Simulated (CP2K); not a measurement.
# BaBrF (P4/nmm) in CP2K: settings compared

Aim: see how the results for BaBrF move with the level of theory and the settings. Levels: PBEsol, LDA, r2SCAN, TB-mBJ. Tasks: band structure.

Everything below comes from runs of CP2K 2026.2. Logs are shortened: lines on timing, memory, paths and dates and some standing lists are left out, and cuts for length are marked.

**1. The crystal as given**

Symmetry: P4/nmm, No. 129, tetragonal system. The conventional cell has a = 4.508 Å, b = 4.508 Å, c = 7.441 Å, α = 90.00°, β = 90.00°, γ = 90.00°. Ba (site symmetry 4mm) has 4 F at 2.67 Å as nearest neighbours. Around Br (site symmetry 4mm) lie 5 Ba at 3.40 to 3.41 Å and 4 F at 3.45 Å and 4 Br at 3.89 Å. F (site symmetry -4m2) has 4 Ba at 2.67 Å as nearest neighbours.

**2. Band structure, PBEsol**

Input file babrf_bands.inp:

```
&GLOBAL
  PROJECT babrf_bands
  RUN_TYPE ENERGY_FORCE
  PRINT_LEVEL LOW
&END GLOBAL
&FORCE_EVAL
  METHOD QS
  STRESS_TENSOR ANALYTICAL
  &DFT
    BASIS_SET_FILE_NAME BASIS_MOLOPT_UZH
    POTENTIAL_FILE_NAME POTENTIAL_UZH
    &MGRID
      CUTOFF 750
      REL_CUTOFF 60
      NGRIDS 5
    &END MGRID
    &QS
      METHOD GPW
      EPS_DEFAULT 1.0E-9
    &END QS
    &KPOINTS
      SCHEME MONKHORST-PACK 6 6 4
      GAMMA_CENTERED T
      SYMMETRY T
      SYMMETRY_BACKEND SPGLIB
    &END KPOINTS
    &SCF
      SCF_GUESS ATOMIC
      EPS_SCF 1.0E-6
      MAX_SCF 100
      ADDED_MOS 18
      CHOLESKY OFF
      EPS_EIGVAL 1.0E-7
      &DIAGONALIZATION ON
        ALGORITHM STANDARD
      &END DIAGONALIZATION
      &MIXING ON
        METHOD BROYDEN_MIXING
        ALPHA 0.4
        BETA 1.5
        NBUFFER 8
      &END MIXING
      &SMEAR ON
        METHOD FERMI_DIRAC
        ELECTRONIC_TEMPERATURE 580.23
      &END SMEAR
    &END SCF
    &XC
      &XC_FUNCTIONAL
        &GGA_X_PBE_SOL
        &END GGA_X_PBE_SOL
        &GGA_C_PBE_SOL
        &END GGA_C_PBE_SOL
      &END XC_FUNCTIONAL
    &END XC
    &PRINT
      &KPOINTS ON
      &END KPOINTS
      &MULLIKEN ON
      &END MULLIKEN
      &MO ON
        ENERGIES T
        OCCUPATION_NUMBERS T
        &EACH
          QS_SCF 0
        &END EACH
        ADD_LAST NUMERIC
      &END MO
      &BAND_STRUCTURE
        FILE_NAME bands.bs
        ADDED_MOS 2
        &KPOINT_SET
          UNITS B_VECTOR
          NPOINTS 10
          SPECIAL_POINT GAMMA 0.00000000 0.00000000 0.00000000
          SPECIAL_POINT X 0.00000000 0.50000000 0.00000000
          SPECIAL_POINT M 0.50000000 0.50000000 0.00000000
          SPECIAL_POINT GAMMA 0.00000000 0.00000000 0.00000000
          SPECIAL_POINT Z 0.00000000 0.00000000 0.50000000
          SPECIAL_POINT R 0.00000000 0.50000000 0.50000000
          SPECIAL_POINT A 0.50000000 0.50000000 0.50000000
          SPECIAL_POINT Z 0.00000000 0.00000000 0.50000000
        &END KPOINT_SET
        &KPOINT_SET
          UNITS B_VECTOR
          NPOINTS 10
          SPECIAL_POINT X 0.00000000 0.50000000 0.00000000
          SPECIAL_POINT R 0.00000000 0.50000000 0.50000000
        &END KPOINT_SET
        &KPOINT_SET
          UNITS B_VECTOR
          NPOINTS 10
          SPECIAL_POINT M 0.50000000 0.50000000 0.00000000
          SPECIAL_POINT A 0.50000000 0.50000000 0.50000000
        &END KPOINT_SET
      &END BAND_STRUCTURE
    &END PRINT
  &END DFT
  &SUBSYS
    &CELL
      A 4.5080000000 0.0000000000 0.0000000000
      B 0.0000000000 4.5080000000 0.0000000000
      C 0.0000000000 0.0000000000 7.4410000000
      PERIODIC XYZ
    &END CELL
    &COORD
      Ba  0.0000000000 2.2540000000 6.0190249000
      Ba  2.2540000000 0.0000000000 1.4219751000
      Br  0.0000000000 2.2540000000 2.6065823000
      Br  2.2540000000 0.0000000000 4.8344177000
      F   2.2540000000 2.2540000000 0.0000000000
      F   0.0000000000 0.0000000000 0.0000000000
    &END COORD
    &KIND Ba
      BASIS_SET TZVP-MOLOPT-PBE-GTH-q10
      POTENTIAL GTH-PBE-q10
    &END KIND
    &KIND Br
      BASIS_SET TZVP-MOLOPT-PBE-GTH-q7
      POTENTIAL GTH-PBE-q7
    &END KIND
    &KIND F
      BASIS_SET TZVP-MOLOPT-PBE-GTH-q7
      POTENTIAL GTH-PBE-q7
    &END KIND
    &PRINT
      &ATOMIC_COORDINATES ON
      &END ATOMIC_COORDINATES
      &CELL ON
      &END CELL
      &SYMMETRY ON
      &END SYMMETRY
    &END PRINT
  &END SUBSYS
  &PRINT
    &FORCES ON
    &END FORCES
    &STRESS_TENSOR ON
    &END STRESS_TENSOR
  &END PRINT
&END FORCE_EVAL
```

Potentials or basis: POTENTIAL_UZH Ba GTH-PBE-q10, Br GTH-PBE-q7, F GTH-PBE-q7; TZVP-MOLOPT-PBE-GTH basis.

Run with:

```
OMP_NUM_THREADS=1 mpirun -n 4 cp2k.psmp -i babrf_bands.inp -o babrf_bands.out
```

babrf_bands.out:

```text

 CP2K| version string:                                       CP2K version 2026.2
 CP2K| Input file name                                           babrf_bands.inp

 GLOBAL| Force Environment number                                              1
 GLOBAL| Basis set file name                                    BASIS_MOLOPT_UZH
 GLOBAL| Potential file name                                       POTENTIAL_UZH
 GLOBAL| MM Potential file name                                     MM_POTENTIAL
 GLOBAL| Coordinate file name                                      __STD_INPUT__
 GLOBAL| Method name                                                        CP2K
 GLOBAL| Project name                                                babrf_bands
 GLOBAL| Run type                                                   ENERGY_FORCE
 GLOBAL| FFT library                                                       FFTW3
 GLOBAL| Diagonalization library                                       ScaLAPACK
 GLOBAL| Cholesky decomposition library                                ScaLAPACK
 GLOBAL| DGEMM library                                                      BLAS
 GLOBAL| Direct generalized diagonalization requested                          F
 GLOBAL| Matrix multiplication library                                 ScaLAPACK
 GLOBAL| Global print level                                                  LOW
 GLOBAL| Total number of message passing processes                             4
 GLOBAL| Number of threads for this process                                    1
 GLOBAL| CPU model name                                                  UNKNOWN

 CELL| Volume [angstrom^3]:                                           151.216478
 CELL| Vector a [angstrom]:       4.508     0.000     0.000   |a| =     4.508000
 CELL| Vector b [angstrom]:       0.000     4.508     0.000   |b| =     4.508000
 CELL| Vector c [angstrom]:       0.000     0.000     7.441   |c| =     7.441000
 CELL| Angle (b,c), alpha [degree]:                                    90.000000
 CELL| Angle (a,c), beta  [degree]:                                    90.000000
 CELL| Angle (a,b), gamma [degree]:                                    90.000000
 CELL| Numerically orthorhombic:                                             YES
 CELL| Periodicity                                                           XYZ

 CELL_REF| Volume [angstrom^3]:                                       151.216478
 CELL_REF| Vector a [angstrom     4.508     0.000     0.000   |a| =     4.508000
 CELL_REF| Vector b [angstrom     0.000     4.508     0.000   |b| =     4.508000
 CELL_REF| Vector c [angstrom     0.000     0.000     7.441   |c| =     7.441000
 CELL_REF| Angle (b,c), alpha [degree]:                                90.000000
 CELL_REF| Angle (a,c), beta  [degree]:                                90.000000
 CELL_REF| Angle (a,b), gamma [degree]:                                90.000000
 CELL_REF| Numerically orthorhombic:                                         YES
 CELL_REF| Periodicity                                                       XYZ

[... 8 lines left out ...]
 TOTAL NUMBERS AND MAXIMUM NUMBERS

  Total number of            - Atomic kinds:                                   3
                             - Atoms:                                          6
                             - Shell sets:                                     6
                             - Shells:                                        46
                             - Primitive Cartesian functions:                 30
                             - Cartesian basis functions:                    136
                             - Spherical basis functions:                    122

  Maximum angular momentum of- Orbital basis functions:                        3
                             - Local part of the GTH pseudopotential:          2
                             - Non-local part of the GTH pseudopotential:      4

 MODULE QUICKSTEP: ATOMIC COORDINATES IN ANGSTROM

   Atom Kind Element         X             Y             Z       Z(eff)     Mass
      1    1 Ba   56      0.000000      2.254000      6.019025  10.0000 137.3270
      2    1 Ba   56      2.254000      0.000000      1.421975  10.0000 137.3270
      3    2 Br   35      0.000000      2.254000      2.606582   7.0000  79.9040
      4    2 Br   35      2.254000      0.000000      4.834418   7.0000  79.9040
      5    3 F     9      2.254000      2.254000      0.000000   7.0000  18.9984
      6    3 F     9      0.000000      0.000000      0.000000   7.0000  18.9984

 Crystal Symmetry Information
       International Symbol:                                              P4/nmm
[... 88 lines left out ...]
     3 Broy./Diag. 0.40E+00    1.9     0.03034721      -125.7603383294 -1.96E+00
     4 Broy./Diag. 0.40E+00    1.9     0.03878026      -126.1701250358 -4.10E-01
     5 Broy./Diag. 0.40E+00    1.9     0.01238010      -126.1543707220  1.58E-02
     6 Broy./Diag. 0.40E+00    1.9     0.01598677      -126.3961510398 -2.42E-01
     7 Broy./Diag. 0.40E+00    1.9     0.00459326      -126.3455314531  5.06E-02
     8 Broy./Diag. 0.40E+00    1.9     0.00546493      -126.3879249501 -4.24E-02
     9 Broy./Diag. 0.40E+00    1.9     0.00094707      -126.3754684309  1.25E-02
    10 Broy./Diag. 0.40E+00    1.9     0.00153306      -126.3908268135 -1.54E-02
    11 Broy./Diag. 0.40E+00    1.9     0.00028302      -126.3849821320  5.84E-03
[... 5 lines left out ...]
    17 Broy./Diag. 0.40E+00    1.9     0.00006418      -126.3886886665  1.01E-06
    18 Broy./Diag. 0.40E+00    1.9     0.00005177      -126.3886782418  1.04E-05
    19 Broy./Diag. 0.40E+00    1.9     0.00005799      -126.3886769244  1.32E-06
    20 Broy./Diag. 0.40E+00    1.9     0.00003424      -126.3886778203 -8.96E-07
    21 Broy./Diag. 0.40E+00    2.0     0.00001639      -126.3886789265 -1.11E-06
    22 Broy./Diag. 0.40E+00    2.0     0.00000468      -126.3886797512 -8.25E-07
    23 Broy./Diag. 0.40E+00    1.9     0.00000314      -126.3886801003 -3.49E-07
    24 Broy./Diag. 0.40E+00    1.9     0.00000330      -126.3886802342 -1.34E-07
    25 Broy./Diag. 0.40E+00    1.9     0.00000114      -126.3886800979  1.36E-07
    26 Broy./Diag. 0.40E+00    1.9     0.00000006      -126.3886800342  6.37E-08

  *** SCF run converged in    26 steps ***

  Electronic density on regular grids:        -47.9999999964        0.0000000036
  Core density on regular grids:               47.9999999530       -0.0000000470
  Total charge density on r-space grids:       -0.0000000433
  Total charge density g-space grids:          -0.0000000433

  Overlap energy of the core charge distribution:               0.00000000000000
  Self energy of the core charge distribution:               -288.35402416149702
  Core Hamiltonian energy:                                     68.83867740010737
  Hartree energy:                                             114.98187431958692
  Exchange-correlation energy:                                -21.85520759240142
  Electronic entropic energy:                                  -0.00000000000000
  Fermi energy:                                                 0.22135799551864

  Total energy:                                              -126.38868003420416
  Total energy (extrapolated to T->0):                       -126.38868003420416

 MO| EIGENVALUES AND OCCUPATION NUMBERS FOR K POINT 1
 MO|
 MO|  Index      Eigenvalue [a.u.]        Eigenvalue [eV]             Occupation
 MO|      1              -0.794572             -21.621397               2.000000
 MO|      2              -0.792862             -21.574882               2.000000
 MO|      3              -0.654919             -17.821253               2.000000
 MO|      4              -0.654785             -17.817605               2.000000
 MO|      5              -0.344643              -9.378215               2.000000
 MO|      6              -0.340405              -9.262887               2.000000
[... 671 lines left out ...]
 MO|     41               0.624551              16.994897               0.000000
 MO|     42               0.633229              17.231031               0.000000
 MO| Sum:                                                              48.000000
 MO| E(Fermi):            0.221358 a.u.          6.023457 eV
 MO| Band gap:            0.210316 a.u.          5.722992 eV

 [... the levels of further k-points ...]

 !-----------------------------------------------------------------------------!
                     Mulliken Population Analysis

 #  Atom  Element  Kind  Atomic population                           Net charge
       1     Ba       1          8.765009                              1.234991
       2     Ba       1          8.765008                              1.234992
       3     Br       2          7.541039                             -0.541039
       4     Br       2          7.541040                             -0.541040
       5     F        3          7.693945                             -0.693945
       6     F        3          7.693960                             -0.693960
 # Total charge                             48.000000                 -0.000000

 !-----------------------------------------------------------------------------!

 KPOINTS| Band Structure Calculation
 KPOINTS| Number of k-point sets                                               3
 KPOINTS| Number of added MOs/bands                                            2
 KPOINTS| Number of k-points in set    1                                      71
 KPOINTS| In units of b-vector [2pi/Bohr]
 KPOINTS| Special point     1       GAMMA     0.000000     0.000000     0.000000
 KPOINTS| Special point     2           X     0.000000     0.500000     0.000000
 KPOINTS| Special point     3           M     0.500000     0.500000     0.000000
 KPOINTS| Special point     4       GAMMA     0.000000     0.000000     0.000000
 KPOINTS| Special point     5           Z     0.000000     0.000000     0.500000
 KPOINTS| Special point     6           R     0.000000     0.500000     0.500000
 KPOINTS| Special point     7           A     0.500000     0.500000     0.500000
 KPOINTS| Special point     8           Z     0.000000     0.000000     0.500000
 KPOINTS| Number of k-points in set    2                                      11
 KPOINTS| In units of b-vector [2pi/Bohr]
 KPOINTS| Special point     1           X     0.000000     0.500000     0.000000
 KPOINTS| Special point     2           R     0.000000     0.500000     0.500000
 KPOINTS| Number of k-points in set    3                                      11
 KPOINTS| In units of b-vector [2pi/Bohr]
 KPOINTS| Special point     1           M     0.500000     0.500000     0.000000
 KPOINTS| Special point     2           A     0.500000     0.500000     0.500000

 ENERGY| Total FORCE_EVAL ( QS ) energy [hartree]           -126.388680189645569

 FORCES| Atomic forces [hartree/bohr]
 FORCES|   Atom     x               y               z               |f|
 FORCES|      1  3.38729860E-11 -1.48746019E-10 -2.98288845E-04   2.98288845E-04
 FORCES|      2 -5.08988686E-11  9.67862256E-12  2.98406209E-04   2.98406209E-04
 FORCES|      3 -9.28977165E-11  2.88642669E-12  2.80188337E-04   2.80188337E-04
 FORCES|      4 -1.06723588E-12 -9.28450958E-11 -2.80233522E-04   2.80233522E-04
 FORCES|      5  9.76927857E-12  4.62261671E-12 -2.72497404E-08   2.72497425E-08
 FORCES|      6  2.74770283E-08 -3.39364867E-08  1.13805752E-07   1.21895124E-07
 FORCES| Sum     2.73758067E-08 -3.41608902E-08  1.58734883E-07
 FORCES| Total atomic force                                       1.64660755E-07

 STRESS| Analytical stress tensor [bar]
 STRESS|                        x                   y                   z
 STRESS|      x       -3.63822418896E+03   1.28271374312E-03   1.00530308525E-03
 STRESS|      y        1.28271374312E-03  -3.63822416747E+03   1.49971198937E-03
 STRESS|      z        1.00530308525E-03   1.49971198937E-03  -3.89616926480E+03
 STRESS| 1/3 Trace                                            -3.72420587374E+03
 STRESS| Determinant                                          -5.15723269692E+10

 STRESS| Eigenvectors and eigenvalues of the analytical stress tensor [bar]
 STRESS|                        1                   2                   3
 STRESS| Eigenvalues  -3.89616926481E+03  -3.63822546097E+03  -3.63822289544E+03
 STRESS|      x          -0.000003897324      0.710061514909      0.704139648813
 STRESS|      y          -0.000005814055     -0.704139648822      0.710061514886
 STRESS|      z           0.999999999976     -0.000001326567      0.000006872597
```

Wall time 58 s (4 MPI ranks of Arm Neoverse N1, shared host).

Results:

| Item | Value |
| --- | --- |
| Free energy | -3439.2109 eV |
| Pressure | -0.4 GPa |
| Largest force | 0.015 eV/Å |
| Band gap along the path | 4.74 eV, direct |
| Mulliken charges | Ba +1.23; Br -0.54; F -0.69 e |

Forces on the atoms (eV/Å):
```
Ba   0.000  0.000 -0.015
Ba   0.000  0.000  0.015
Br   0.000  0.000  0.014
Br   0.000  0.000 -0.014
F    0.000  0.000  0.000
F    0.000  0.000  0.000
```

Levels at the corners of the path, in eV from the valence-band top:
```
point  band 20  band 21  band 22  band 23  band 24  band 25  band 26  band 27  band 28  band 29
    Γ    -0.82    -0.82    -0.04     0.00     0.00     4.74     5.10     5.95     6.33     6.35
    X    -1.20    -0.71    -0.71    -0.34    -0.34     5.76     5.76     6.23     6.23     6.98
    M    -1.54    -0.69    -0.69    -0.33    -0.33     6.11     6.11     6.71     6.71     8.09
    Γ    -0.82    -0.82    -0.04     0.00     0.00     4.74     5.10     5.95     6.33     6.35
    Z    -0.72    -0.72    -0.60    -0.07    -0.07     5.28     5.57     6.14     6.48     6.68
    R    -1.34    -0.67    -0.67    -0.31    -0.31     6.02     6.02     7.03     7.03     7.31
    A    -1.55    -0.63    -0.63    -0.33    -0.33     6.78     6.78     6.99     6.99     8.00
    Z    -0.72    -0.72    -0.60    -0.07    -0.07     5.28     5.57     6.14     6.48     6.68
    X    -1.20    -0.71    -0.71    -0.34    -0.34     5.76     5.76     6.23     6.23     6.98
    R    -1.34    -0.67    -0.67    -0.31    -0.31     6.02     6.02     7.03     7.03     7.31
    M    -1.54    -0.69    -0.69    -0.33    -0.33     6.11     6.11     6.71     6.71     8.09
    A    -1.55    -0.63    -0.63    -0.33    -0.33     6.78     6.78     6.99     6.99     8.00
```

Caveat: Mulliken charges move with the basis; the potentials were made for another functional, which shifts forces and pressure; spin-orbit coupling is left out, which moves the levels of the heavy elements; the basis of atomic orbitals isn't converged, which shifts pressures, moduli and gaps.

[end of part 1 of 3]
